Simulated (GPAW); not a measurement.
A run of GPAW 26.7.0 is set up as follows.

The input run.py:

```python
from ase import Atoms
from ase.filters import FrechetCellFilter
from ase.io import write
from ase.optimize import BFGS
from ase.units import GPa
from gpaw import GPAW, PW, setup_paths

setup_paths.insert(0, '.')

atoms = Atoms(['Zn'],
              cell=[[0.0, 1.964776, 1.964776],
                    [1.964776, 0.0, 1.964776],
                    [1.964776, 1.964776, 0.0]],
              scaled_positions=[[0.0, 0.0, 0.0]],
              pbc=True)

calc = GPAW(mode=PW(600),
            xc='PBEsol',
            kpts={'size': (12, 12, 12), 'gamma': True},
            occupations={'name': 'fermi-dirac', 'width': 0.05},
            nbands=13,
            convergence={'density': 1e-05, 'forces': 0.0001},
            maxiter=150,
            txt='gpaw.txt')
atoms.calc = calc
opt = BFGS(FrechetCellFilter(atoms, scalar_pressure=30 * GPa), trajectory='relax.traj', logfile='-')
done = opt.run(fmax=0.02, steps=60)
calc.write('gs.gpw')
write('result.traj', atoms)
print('Converged:', done)
print('Cell:', atoms.cell.cellpar().round(4))
print('Volume:', round(atoms.get_volume(), 4))
print(atoms.get_scaled_positions().round(5))
```

Potentials or basis: PAW data sets generated in the run's folder for this functional, pw.

Command:

```sh
$ gpaw-setup -f PBEsol Zn
$ OMP_NUM_THREADS=1 python run.py
```

Q: What does it give for the relaxed cell?

A: a = 2.536 Å, b = 2.536 Å, c = 2.536 Å, α = 60.00°, β = 60.00°, γ = 60.00°.

Q: Estimate the band gap on the k mesh.

A: None (metal or under the smearing width).

Final structure:
```xyz
1
Lattice="0.0000 1.7932 1.7932 1.7932 0.0000 1.7932 1.7932 1.7932 0.0000" Properties=species:S:1:pos:R:3 pbc="T T T"
Zn    0.0000    0.0000    0.0000
```

Caveat: the real-space grid changes only in steps as the cell moves.

The PBEsol cell relaxation behind this took 32 s of wall time on one thread of Arm Neoverse V2. The host was shared with other jobs.
